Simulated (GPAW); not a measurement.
TiRu:

```
Ru Ti
1.0
     3.06700    0.00000    0.00000
     0.00000    3.06700    0.00000
     0.00000    0.00000    3.06700
Ru Ti
1 1
Direct
  0.00000 0.00000 0.00000
  0.50000 0.50000 0.50000
```

Base run:

```yaml
Program: GPAW 26.7.0
Functional: PBEsol
Potentials_or_basis: PAW data sets generated in the run's folder for this functional
Cutoff: 600 eV
Basis: pw
k_mesh: 9 × 9 × 9
Occupations: gaussian, width 0.02 eV
Spin: no spin polarisation
```

Its results: pressure -4.5 GPa.

Q: The run is repeated on the same cell with these changes: occupations from gaussian, width 0.02 eV to methfessel-paxton, width 0.1 eV; dispersion from none to D4. What comes out?

A: Pressure -6.6 GPa.

Caveats: this smearing can pin the Fermi level at a band edge (some runs); pairwise dispersion overbinds metals, which lowers pressure and volume (some runs).

Wall times with 2 atoms in the input: PBEsol single point, 24 s; PBEsol+D4 band structure, 46 s. They ran on one thread of Arm Neoverse V1. The times give a sense of scale, and aren't a controlled comparison. The hosts were shared with other jobs, which can slow a run.
